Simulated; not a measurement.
**Two states of Ba₂NiWO₆**

```
O W Ba Ni
1.0
     0.00000    3.98912    3.98912
     7.97824    0.00000    7.97824
     3.98912    3.98912    0.00000
O W Ba Ni
12 2 4 2
Cartesian
  1.8350 3.9891 3.9891
  5.8241 3.9891 7.9782
  3.9891 1.8350 3.9891
  7.9782 1.8350 7.9782
  6.1432 3.9891 3.9891
  10.1324 3.9891 7.9782
  3.9891 6.1432 3.9891
  7.9782 6.1432 7.9782
  3.9891 3.9891 1.8350
  7.9782 3.9891 5.8241
  3.9891 3.9891 6.1432
  7.9782 3.9891 10.1324
  0.0000 0.0000 0.0000
  3.9891 0.0000 3.9891
  1.9946 1.9946 1.9946
  5.9837 1.9946 5.9837
  5.9837 5.9837 5.9837
  9.9728 5.9837 9.9728
  3.9891 3.9891 3.9891
  7.9782 3.9891 7.9782
```

The numbers come from plane-wave PAW DFT: PBE, with U = 5.5 eV and J = 0.68 eV on Ni d (all-electron-ortho-atomic projectors), 420 eV, 4×2×4 (shifted by 0, 0.5, 0 steps) k points, fermi-dirac occupations (width 0.1 eV). Nothing was relaxed.

State A: Ni19 up, Ni20 down (collinear spin). State B: Ni19 up, Ni20 up (collinear spin).

Task: Which state is lower, and how do they differ?

Result: State A is lower by 1.2 meV an atom at zero smearing.

```json
{"state": "A", "free energy (meV/atom)": "0.0", "largest moment in a small sphere (μB)": "1.72", "net moment (μB/cell)": "0.00", "gap on mesh (eV)": "3.54", "pressure (GPa)": "21.7", "largest force (eV/Å)": "4.14"}
{"state": "B", "free energy (meV/atom)": "1.2", "largest moment in a small sphere (μB)": "1.73", "net moment (μB/cell)": "4.00", "gap on mesh (eV)": "3.24", "pressure (GPa)": "21.8", "largest force (eV/Å)": "4.14"}
```

Origin: a database entry at a rescaled volume. Caveats: an odd or shifted mesh can miss the band edges, so this level's true gap may be smaller; no spin-orbit coupling, which can shift this gap by tenths of an eV; forces this large suggest misplaced atoms in the database entry; atoms or cell far from equilibrium; gaps of Fe, Co and Ni magnets come out low on these datasets.

Of two timed runs behind this (inputs of 20 atoms), the shorter needed 2.6 min of wall time and the longer 2.8 min, on 4 threads (processor not recorded). The program was a development build.
